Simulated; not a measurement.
NaFeO$_{2}$, single point

The cell (8 atoms) is NaFeO$_{2}$ in the coordinates of a database entry, unrelaxed (space group R-3m, primitive cell doubled). Forces or pressure are large there, so the entry is far from the computed equilibrium and may be faulty or of a sample under other conditions, or the chosen U doesn't suit it. Source: COD entry 1010644; the sample's temperature and pressure aren't taken into account, and it need not be the stable phase.

Computed with DFT, PBE+U, PAW, plane waves, scalar-relativistic in a development build ahead of 0.2.0.

Input file:

```yaml
crystal:
  lattice:
    - [1.50936874, 0.87143445, 5.31135406]
    - [-1.50936874, 0.87143445, 5.31135406]
    - [0.0, -3.48573779, 10.62270812]
  atoms:
    - { symbol: Na, position: [0.0, 0.0, 0.0] }
    - { symbol: Na, position: [0.0, 0.0, 0.5] }
    - { symbol: Fe, position: [0.5, 0.5, 0.25], spin: 4.0, spin_axis: [2.0, 0.0, 3.464] }
    - { symbol: Fe, position: [0.5, 0.5, 0.75], spin: 4.0, spin_axis: [-2.0, 0.0, 3.464] }
    - { symbol: O, position: [0.222, 0.222, 0.111] }
    - { symbol: O, position: [0.222, 0.222, 0.611] }
    - { symbol: O, position: [0.778, 0.778, 0.389] }
    - { symbol: O, position: [0.778, 0.778, 0.889] }
hamiltonian:
  xc: pbe
  pseudopotentials: { kind: paw }
  hubbard: { sites: [{ species: Fe, l: d, u_eff: 5.3 }] }
  noncollinear_xc: multicollinear
basis:
  ecutwfc: 420
kpoints:
  mp_grid: { grid: [4, 4, 2] }
scf:
  occupations: { method: fermi_dirac, width: 0.05 }
  lower_state_search: "off"
  max_iter: 150
output:
  forces: true
  stress: true
  write_density: true
  write_potential: true
  elf: true
  volumetric_format: npy
magnetization:
  noncollinear: true
```

Command:
```sh
dft run input.yaml --threads 4 --pin off --max-ram 9216MiB --backend cpu --events-out ev --progress --plain --runs-dir out
```

Program output, abridged:

```
basis.fft_grid_basis auto: the FFT boxes are laid along the combinations [[1, -1, 0], [0, 1, 0], [-1, -1, 1]] of the cell's own vectors, 3.019, 5.590 and 5.229 Å long. The dense box has 24×40×36 points. Along the cell's own vectors, as sized, it would have 40×40×75, 3.47 times as many. [...]
Na: projections on atomic orbitals take those of the free atom [He] 2s2 2p6 3s1, of charge +0.00 (hamiltonian.pseudopotentials.projection_atoms); the dataset's partial waves leave at most 1.8e-8 of an orbital's norm unspanned inside its sphere
Fe: projections on atomic orbitals take those of the free atom [Ne] 3s2 3p6 3d6 4s2, of charge +0.00 (hamiltonian.pseudopotentials.projection_atoms); the dataset's partial waves leave at most 1.1e-6 of an orbital's norm unspanned inside its sphere
O: projections on atomic orbitals take those of the free atom [He] 2s2 2p4, of charge +0.00 (hamiltonian.pseudopotentials.projection_atoms); the dataset's partial waves leave at most 1.9e-8 of an orbital's norm unspanned inside its sphere
Pseudopotentials: kind: paw
Pseudopotential: Na, paw, valence charge 9, recommended cutoff 420 eV (normal), Na.paw
Pseudopotential: Fe, paw, valence charge 16, recommended cutoff 420 eV (normal), Fe.paw
Pseudopotential: O, paw, valence charge 6, recommended cutoff 420 eV (normal), O.paw
Functional definition: PBE
Crystal: 8 atoms, lattice volume = 83.833 Å³
Basis set: ecut = 420 eV, 1629 PW (Γ), FFT grids on a1−a2, a2, −a1−a2+a3, exchange–correlation on 48×80×72 points (8 copies of the dense FFT grid, shifted against one another)
Bands: 90, of which v1, the nominal top of the filled ones, is band 74 counted from 1 (73 counted from 0)
Symmetry: 2 space group operations + 2 with time reversal
Magnetic group: BNS 15.89 (UNI 96), of the structure as read, at distance tolerance 4.4e-5 Å
k-points: 14 of 32 (time reversal used)
Non-local potential: Na, projectors of the file, l = 0: 3, l = 1: 2, l = 2: 1
Non-local potential: Fe, projectors of the file, l = 0: 3, l = 1: 2, l = 2: 3, l = 3: 1
Non-local potential: O, projectors of the file, l = 0: 2, l = 1: 2, l = 2: 1
Initial density: superposition of atomic densities (chi_scale 0.1, normalization cell, long waves kept (reshape's long-wave potential 0.18 eV rms))
Starting moments: Σ|m| = 8 μB on 2 of 8 sites
Initial wavefunctions: pseudopotential atomic-orbital guess
Functional: x = pbe(κ = 0.804, μ = 0.2195149727645171), c = pbe(β = 0.06672455060314922)
SCF iter   1: F=—  HF=-14198.990719 eV  |F-HF|=—  |Δ(HF+E_count)|=         —  Δρ=7.74e-2  dr2=4.05e0  dr2_m=1.62e0  ethr=3.10e-3  |M|=8.37e0 ∫|m|=9.55e0 μB  |m|>n=0.0e0 m-floor=0.0e0 τ_xc=2.0e-2 mc-row=0.0e0  β_m=1.00  ⟨swp⟩=5.9  Hψ=3925  notcnv=0  defer=15
preconditioner: auto → Resta (q_TF=auto, 2.672 Å⁻¹)  ε∞=5.0  [insulator: Δε(μ)=0.578 eV  Ē_g=14.912 eV  σ=0.050 eV  W_gap=0.99  n_scr=28 (ndim 8)  ℏωp=29.8 eV  f_vac=0.000  D(μ)=0.05/eV (n_scr^D=0)  ε∞_Penn≈5.0]
spin=Noncollinear: Resta preconditioning applied to the charge; magnetization (m_x, m_y, m_z) channels mix plain (no charge-response kernel on spin).
SCF iter   2: F=—  HF=-14198.466687 eV  |F-HF|=—  |Δ(HF+E_count)|=   5.24e-1  Δρ=4.72e-2  dr2=2.16e0  dr2_m=3.27e-1  ethr=3.10e-3  |M|=8.56e0 ∫|m|=9.75e0 μB  |m|>n=0.0e0 m-floor=0.0e0 τ_xc=1.8e-1 mc-row=0.0e0  β_m=1.00  ⟨swp⟩=2.1  Hψ=2368  notcnv=0  defer=50
SCF iter   3: F=—  HF=-14198.457131 eV  |F-HF|=—  |Δ(HF+E_count)|=   9.56e-3  Δρ=2.48e-2  dr2=7.11e-1  dr2_m=1.19e-1  ethr=2.91e-3  |M|=8.57e0 ∫|m|=9.76e0 μB  |m|>n=0.0e0 m-floor=0.0e0 τ_xc=1.2e-1 mc-row=0.0e0  β_m=1.00  ⟨swp⟩=2.0  Hψ=2132  notcnv=0  defer=50
SCF iter   4: F=—  HF=-14198.629841 eV  |F-HF|=—  |Δ(HF+E_count)|=   1.73e-1  Δρ=1.71e-2  dr2=5.80e-2  dr2_m=5.85e-2  ethr=9.61e-4  |M|=8.57e0 ∫|m|=9.75e0 μB  |m|>n=0.0e0 m-floor=0.0e0 τ_xc=1.1e-1 mc-row=0.0e0  β_m=1.00  ⟨swp⟩=2.0  Hψ=2358  notcnv=0  defer=78
SCF iter   5: F=—  HF=-14198.780399 eV  |F-HF|=—  |Δ(HF+E_count)|=   1.51e-1  Δρ=1.28e-2  dr2=8.31e-3  dr2_m=3.17e-2  ethr=7.83e-5  |M|=8.57e0 ∫|m|=9.76e0 μB  |m|>n=0.0e0 m-floor=0.0e0 τ_xc=9.0e-2 mc-row=0.0e0  β_m=1.00  ⟨swp⟩=2.0  Hψ=2364  notcnv=0  defer=78
SCF iter   6: F=—  HF=-14198.855783 eV  |F-HF|=—  |Δ(HF+E_count)|=   7.54e-2  Δρ=9.63e-3  dr2=3.92e-3  dr2_m=1.80e-2  ethr=1.12e-5  |M|=8.56e0 ∫|m|=9.77e0 μB  |m|>n=0.0e0 m-floor=0.0e0 τ_xc=7.4e-2 mc-row=0.0e0  β_m=1.00  ⟨swp⟩=2.1  Hψ=2145  notcnv=0  defer=78
SCF iter   7: F=—  HF=-14198.897189 eV  |F-HF|=—  |Δ(HF+E_count)|=   4.14e-2  Δρ=7.38e-3  dr2=1.02e-3  dr2_m=1.06e-2  ethr=5.30e-6  |M|=8.56e0 ∫|m|=9.77e0 μB  |m|>n=0.0e0 m-floor=0.0e0 τ_xc=6.6e-2 mc-row=0.0e0  β_m=1.00  ⟨swp⟩=2.0  Hψ=2364  notcnv=0  defer=78
SCF iter   8: F=—  HF=-14198.917741 eV  |F-HF|=—  |Δ(HF+E_count)|=   2.06e-2  Δρ=5.99e-3  dr2=1.05e-4  dr2_m=6.91e-3  ethr=1.37e-6  |M|=8.55e0 ∫|m|=9.77e0 μB  |m|>n=0.0e0 m-floor=0.0e0 τ_xc=6.3e-2 mc-row=0.0e0  β_m=0.30  ⟨swp⟩=2.0  Hψ=2236  notcnv=0  defer=78
Mixer restart at iter 8: flushing history
spin-set hold released at iteration 8 (site moments contracting): the magnetisation degrees of freedom join the quasi-Newton model from the next iteration; the mixer history was flushed
SCF iter   9: F=—  HF=-14198.927933 eV  |F-HF|=—  |Δ(HF+E_count)|=   1.02e-2  Δρ=4.91e-3  dr2=6.62e-5  dr2_m=4.67e-3  ethr=1.41e-7  |M|=8.55e0 ∫|m|=9.77e0 μB  |m|>n=0.0e0 m-floor=0.0e0 τ_xc=6.2e-2 mc-row=0.0e0  β_m=0.65  ⟨swp⟩=2.2  Hψ=2224  notcnv=0  defer=78
[... 52 iterations left out ...]
SCF iter  62: F=—  HF=-14199.069611 eV  |F-HF|=—  |Δ(HF+E_count)|=   3.25e-4  Δρ=8.91e-4  dr2=2.51e-5  dr2_m=2.19e-4  ethr=1.14e-9  |M|=2.84e-1 ∫|m|=8.98e0 μB  |m|>n=0.0e0 m-floor=0.0e0 τ_xc=2.6e-2 mc-row=0.0e0  β_m=0.24  ⟨swp⟩=4.3  Hψ=3713  notcnv=0  defer=84
SCF iter  63: F=—  HF=-14199.069680 eV  |F-HF|=—  |Δ(HF+E_count)|=   6.90e-5  Δρ=5.43e-4  dr2=1.10e-5  dr2_m=9.03e-5  ethr=1.14e-9  |M|=3.14e-1 ∫|m|=8.98e0 μB  |m|>n=0.0e0 m-floor=0.0e0 τ_xc=2.3e-2 mc-row=0.0e0  β_m=0.47  ⟨swp⟩=3.0  Hψ=2682  notcnv=0  defer=86
SCF iter  64: F=—  HF=-14199.069948 eV  |F-HF|=—  |Δ(HF+E_count)|=   2.68e-4  Δρ=4.73e-4  dr2=7.45e-6  dr2_m=4.88e-5  ethr=1.14e-9  |M|=5.99e-3 ∫|m|=8.98e0 μB  |m|>n=0.0e0 m-floor=0.0e0 τ_xc=3.8e-3 mc-row=0.0e0  β_m=0.72  ⟨swp⟩=4.6  Hψ=3924  notcnv=0  defer=86
SCF iter  65: F=—  HF=-14199.069976 eV  |F-HF|=—  |Δ(HF+E_count)|=   2.89e-5  Δρ=3.03e-4  dr2=1.66e-6  dr2_m=3.15e-5  ethr=1.14e-9  |M|=4.52e-2 ∫|m|=8.98e0 μB  |m|>n=0.0e0 m-floor=0.0e0 τ_xc=1.1e-2 mc-row=0.0e0  β_m=0.50  ⟨swp⟩=3.2  Hψ=2860  notcnv=0  defer=84
SCF iter  66: F=—  HF=-14199.069973 eV  |F-HF|=—  |Δ(HF+E_count)|=   3.42e-6  Δρ=1.16e-4  dr2=2.33e-6  dr2_m=4.21e-6  ethr=1.14e-9  |M|=1.26e-1 ∫|m|=8.98e0 μB  |m|>n=0.0e0 m-floor=0.0e0 τ_xc=3.9e-3 mc-row=0.0e0  β_m=0.75  ⟨swp⟩=3.4  Hψ=2918  notcnv=0  defer=84
SCF iter  67: F=—  HF=-14199.069998 eV  |F-HF|=—  |Δ(HF+E_count)|=   2.49e-5  Δρ=2.11e-4  dr2=3.71e-7  dr2_m=9.19e-6  ethr=1.14e-9  |M|=4.30e-2 ∫|m|=8.98e0 μB  |m|>n=0.0e0 m-floor=0.0e0 τ_xc=2.3e-3 mc-row=0.0e0  β_m=0.77  ⟨swp⟩=3.4  Hψ=2932  notcnv=0  defer=86
SCF iter  68: F=—  HF=-14199.070002 eV  |F-HF|=—  |Δ(HF+E_count)|=   4.44e-6  Δρ=7.57e-5  dr2=1.23e-7  dr2_m=1.61e-6  ethr=5.02e-10  |M|=4.44e-2 ∫|m|=8.98e0 μB  |m|>n=0.0e0 m-floor=0.0e0 τ_xc=2.0e-3 mc-row=0.0e0  β_m=0.50  ⟨swp⟩=2.3  Hψ=2188  notcnv=0  defer=86
SCF iter  69: F=—  HF=-14199.070007 eV  |F-HF|=—  |Δ(HF+E_count)|=   4.76e-6  Δρ=7.70e-5  dr2=1.95e-7  dr2_m=1.22e-6  ethr=1.35e-10  |M|=9.58e-3 ∫|m|=8.98e0 μB  |m|>n=0.0e0 m-floor=0.0e0 τ_xc=6.8e-4 mc-row=0.0e0  β_m=0.61  ⟨swp⟩=16.5  Hψ=11243  notcnv=0
SCF iter  70: F=—  HF=-14199.070008 eV  |F-HF|=—  |Δ(HF+E_count)|=   1.02e-6  Δρ=2.56e-5  dr2=2.17e-8  dr2_m=1.35e-7  ethr=1.35e-10  |M|=2.73e-3 ∫|m|=8.98e0 μB  |m|>n=0.0e0 m-floor=0.0e0 τ_xc=2.0e-4 mc-row=0.0e0  β_m=0.80  ⟨swp⟩=7.1  Hψ=8270  notcnv=0
SCF iter  71: F=-14199.070008 eV  HF=-14199.070008 eV  |F-HF|=6.74e-9  |Δ(HF+E_count)|=   1.09e-7  Δρ=3.65e-6  dr2=5.49e-10  dr2_m=4.57e-9  ethr=2.93e-11  |M|=1.10e-3 ∫|m|=8.98e0 μB  |m|>n=0.0e0 m-floor=0.0e0 τ_xc=8.6e-5 mc-row=0.0e0  ⟨swp⟩=8.8  Hψ=7779  notcnv=0
WARN: the starting moments' order was not kept: 1 of 2 changed their angle to site 2 by over 35° and 1, that site among them, did not, counting a site from 0.1 of the cell's largest site moment. The largest that changed, site 3 (counted from 0, in the order of the report's site_moments_nc_mub), started with 4.00e0 μB and closes with 3.9e0 μB. The net magnetisation is 1.1e-3 μB in size, at most 0.1 of the 6.92815 μB that the starting moments add up to as vectors. [...]
SCF 1 converged in 71 iterations: F = -14199.070008 eV  dr2 = 5.49e-10
  greatest PAW one-centre occupation: 1.000 electrons in one spin orbital (limit 2), on the Fe atom at site 3 (counted from 0), in its partial waves of l = 0
SCF converged after 71 iterations
Magnetization: |M| = 0.0011 μB,  M = (+0.0000, -0.0001, -0.0011) μB
Absolute magnetization: 8.9845 μB (∫|m|, with the PAW one-centre terms)
  site 0: m = (-0.0000, -0.0000, -0.0000) μB, |m| = 0.0000 μB  (R = 1.03 Å)
  site 1: m = (-0.0000, -0.0000, -0.0000) μB, |m| = 0.0000 μB  (R = 1.03 Å)
  site 2: m = (+3.8722, -0.0000, -0.0004) μB, |m| = 3.8722 μB  (R = 0.81 Å)
  site 3: m = (-3.8722, -0.0000, -0.0004) μB, |m| = 3.8722 μB  (R = 0.81 Å)
  site 4: m = (+0.0816, -0.0000, -0.0000) μB, |m| = 0.0816 μB  (R = 0.81 Å)
  site 5: m = (-0.0816, -0.0000, -0.0000) μB, |m| = 0.0816 μB  (R = 0.81 Å)
  site 6: m = (+0.0816, -0.0000, -0.0000) μB, |m| = 0.0816 μB  (R = 0.81 Å)
  site 7: m = (-0.0816, -0.0000, -0.0000) μB, |m| = 0.0816 μB  (R = 0.81 Å)
Free energy (F): -14199.070008 eV
Harris-Foulkes:  -14199.070008 eV  (|F-HF|=6.74e-9)
Internal energy: -14199.070008 eV  (E = F + TS)
E sigma→0 (E₀):  -14199.070008 eV
Fermi energy:    10.921032 eV
--- Per-component energies (eV) ---
  E_band       = -1061.476294
  E_kinetic    = 1627.350728
  E_local      = -9541.348239  (includes V_loc(G=0)·N_el)
  E_nonlocal   = 874.420214
  E_hartree    = 3797.788768
  E_xc         = -608.646979
  E_vxc        = -780.151111  (∫ρ·V_xc dr)
  E_hubbard    = 3.593058  (on-site DFT+U / exact-exchange correction)
  E_vhub       = -23.608544  (the Hubbard potential's part of the band-sum identity)
  E_paw        = -3890.836256  (= ΣΔE_a)
  E_vpaw       = -813.727585  (= ΣTr[D̂ρ^β])
  E_aug_tail   = 0.011982  (compensation charges beyond the density's cutoff)
  E_ewald      = -6461.403284
  E_smearing   = -0.000000  (= −TS)
  E_closure    = 0.000000  (closes the sum)
  Σ components = -14199.070008   (vs F -14199.070008, Δ=0.00e0)
--- Hubbard shell moments (per corrected site; Tr N, ν in electrons; μ in μ_B) ---
  shell 0: Tr N=5.8103  μ_S=(+4.1336, -0.0000, -0.0005)  μ_L=(+0.0000, -0.0000, -0.0000)  μ=(+4.1336, -0.0000, -0.0005)  ν=0.0001 along (+1.000, -0.000, -0.000)
  shell 1: Tr N=5.8103  μ_S=(-4.1336, -0.0000, -0.0005)  μ_L=(-0.0000, -0.0000, -0.0000)  μ=(-4.1336, -0.0000, -0.0005)  ν=0.0001 along (-1.000, -0.000, -0.000)
--- Forces (eV/Å), atoms counted from 1 ---
  atom   1  Na     0.00000000     0.00000000     0.00000000
  atom   2  Na    -0.00000000     0.00000000    -0.00000000
  atom   3  Fe     0.00000000     0.00000000     0.00000000
  atom   4  Fe     0.00000000     0.00000000     0.00000000
  atom   5  O     -0.00000000     0.04071415     3.90543687
  atom   6  O      0.00000000     0.04071415     3.90543687
  atom   7  O      0.00000000    -0.04071415    -3.90543687
  atom   8  O     -0.00000000    -0.04071415    -3.90543687
  max |Σ_I F_I| component: 8.88e-16 eV/Å
--- Stress (GPa, compression-positive) ---
       25.277643       0.000000       0.000000
        0.000000      27.107115       0.256309
        0.000000       0.256314      20.324938
  P = ⅓ Tr σ = 24.2366 GPa (242.366 kbar)
--- Band table (eV; the first three rows and the last of 14) ---
k-point 0: bands = ["-81.4386", "-81.4386", "-76.4486", "-76.4486", "-47.5171", "-47.5171", "-47.3707", "-47.3707", "-47.3406", "-47.3406", "-42.6547", "-42.6547", "-42.4993", "-42.4993", "-42.4723", "-42.4723", "-41.4985", "-41.4985", "-41.4769", "-41.4769", "-13.5783", "-13.5783", "-13.4114", "-13.4114", "-13.3991", "-13.3991", "-13.3522", "-13.3522", "-13.3519", "-13.3519", "-13.3439", "-13.3439", "-9.4765", "-9.4764", "-7.9100", "-7.9100", "-7.9073", "-7.9072", "-7.1960", "-7.1960", "1.3860", "1.3861", "1.5214", "1.5214", "1.8291", "1.8292", "2.2318", "2.2321", [...]
k-point 1: bands = ["-81.4389", "-81.4389", "-76.4481", "-76.4481", "-47.5170", "-47.5170", "-47.3705", "-47.3705", "-47.3406", "-47.3406", "-42.6548", "-42.6548", "-42.4998", "-42.4998", "-42.4724", "-42.4724", "-41.4879", "-41.4879", "-41.4875", "-41.4875", "-13.4680", "-13.4680", "-13.4672", "-13.4672", "-13.3789", "-13.3789", "-13.3774", "-13.3774", "-13.3757", "-13.3757", "-13.3756", "-13.3756", "-8.9317", "-8.9317", "-8.7694", "-8.7694", "-7.5298", "-7.5298", "-7.3493", "-7.3493", "1.3756", "1.3756", "1.5364", "1.5364", "1.8976", "1.8976", "2.5464", "2.5464", [...]
k-point 2: bands = ["-81.4375", "-81.4375", "-76.4472", "-76.4472", "-47.5154", "-47.5154", "-47.3689", "-47.3689", "-47.3573", "-47.3573", "-42.6523", "-42.6523", "-42.4972", "-42.4972", "-42.4946", "-42.4946", "-41.4877", "-41.4877", "-41.4770", "-41.4770", "-13.5335", "-13.5335", "-13.4678", "-13.4678", "-13.4437", "-13.4437", "-13.3782", "-13.3782", "-13.3754", "-13.3754", "-13.3445", "-13.3445", "-8.8500", "-8.8499", "-8.1281", "-8.1280", "-7.7177", "-7.7176", "-7.4087", "-7.4086", "1.9175", "1.9176", "1.9428", "1.9429", "2.0384", "2.0384", "2.1160", "2.1161", [...]
k-point 13: bands = ["-81.4389", "-81.4389", "-76.4481", "-76.4481", "-47.5171", "-47.5171", "-47.3705", "-47.3705", "-47.3406", "-47.3406", "-42.6548", "-42.6548", "-42.4998", "-42.4998", "-42.4723", "-42.4723", "-41.4880", "-41.4880", "-41.4874", "-41.4874", "-13.4666", "-13.4666", "-13.4666", "-13.4666", "-13.3853", "-13.3853", "-13.3841", "-13.3841", "-13.3757", "-13.3757", "-13.3756", "-13.3756", "-8.8748", "-8.8748", "-8.7146", "-8.7146", "-7.5819", "-7.5819", "-7.4067", "-7.4067", "1.3586", "1.3586", "1.5380", "1.5380", "1.9300", "1.9300", "2.5433", "2.5433", [...]
```

A static U favours moments and orbital order; the result depends on U and need not be the measured state. The mesh is coarse, so energy differences (and at times their sign) aren't converged. The program warns that the starting moments weren't kept.

The run took 64 s on 4 threads of Arm Neoverse V2, with other jobs on the host, peak memory 0.73 GiB.
